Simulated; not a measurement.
A plane-wave DFT run (scalar-relativistic PAW potentials unless the input names others): input and command.

```yaml
crystal:
  lattice:
    - [3.1781298046, 0.0, 0.0]
    - [0.0, 3.1781298046, 0.0]
    - [0.0, 0.0, 3.2825222543]
  atoms:
    - { symbol: Ti, position: [0.0, 0.0, 0.0] }
    - { symbol: Ti, position: [0.5, 0.5, 0.5] }
basis:
  ecutwfc: 420
kpoints:
  mp_grid: { grid: [16, 16, 16] }
hamiltonian:
  xc: pbesol
  hubbard: { sites: [{ species: Ti, l: f, u_eff: 30.0 }] }
scf:
  occupations: { method: gaussian, width: 0.1 }
  max_iter: 50
output:
  forces: true
  eigenvalues: true
  stress: true
```

```bash
dft run input.yaml --threads 1 --pin off --max-ram 2560MiB --backend cpu --events-out ev --progress --plain --runs-dir out
```

What will the program do with this input?

The program refuses it, because of a U on a shell that isn't there (hamiltonian.hubbard: not typed → {"sites": [{"species": "Ti", "l": "f", "u_eff": 30.0}]}). Without that key it is accepted.

Abridged log:
```
Error: inconsistent input (hamiltonian.hubbard.sites[].l, hamiltonian.hubbard.sites[].shell): the file of Ti doesn't list 4f, and it can't be added: PBE doesn't bind the shell 4f of the free atom, whose level lies at +1.05 eV. Type an atom or ion with it (hamiltonian.pseudopotentials.projection_atoms), take another file or name another shell
```